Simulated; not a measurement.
**A series in space group Fm-3m**

All 4 crystals share space group Fm-3m (No. 225) and the same kinds of sites, 2 atoms in the primitive cell. They are database entries and needn't be the stable phases. The set is a selection: crystals with unstable modes on a coarse mesh or in a metal were left out. Cells are relaxed by PAW under the functional.

Quantity: harmonic phonons by finite displacements (no LO-TO term; negative means unstable), on a 2×2×2 q mesh. Level: PBEsol, all-electron LAPW, scalar-relativistic.

```json
{"crystal": "RbCl", "cell (conventional)": "a = 6.548 Å", "k mesh": "6×6×6", "smearing (eV)": "none"}
{"crystal": "CaS", "cell (conventional)": "a = 5.634 Å", "k mesh": "6×6×6", "smearing (eV)": "none"}
{"crystal": "ScS", "cell (conventional)": "a = 5.148 Å", "k mesh": "14×14×14", "smearing (eV)": "0.10"}
{"crystal": "YS", "cell (conventional)": "a = 5.461 Å", "k mesh": "12×12×12", "smearing (eV)": "0.10"}
```

Question: Rank them by lowest at L, lowest first.
A. CaS
B. ScS
C. YS
D. RbCl

Answer: D (64.2 cm⁻¹), B (98.5 cm⁻¹), C (115 cm⁻¹), A (164 cm⁻¹).

All values:

```csv
crystal,highest mode (cm⁻¹),lowest at L (cm⁻¹),lowest at X (cm⁻¹),highest at Γ (cm⁻¹)
RbCl,140,64.2,41.1,112
CaS,277,164,120,230
ScS,337,98.5,115,323
YS,299,115,96.8,298
```

Caveats: responses of metals move with mesh and smearing (ScS, YS).

Timing: 4 of the runs behind this (PBEsol phonon) took 1.8 to 24 min of wall time each, on one thread of Arm Neoverse V1 or Arm Neoverse V2. Launch command: `dft run input.yaml --threads 1 --pin off --max-ram 3072MiB --backend cpu --events-out ev --progress --plain --runs-dir out`. The hosts were shared, and the program was a development build.
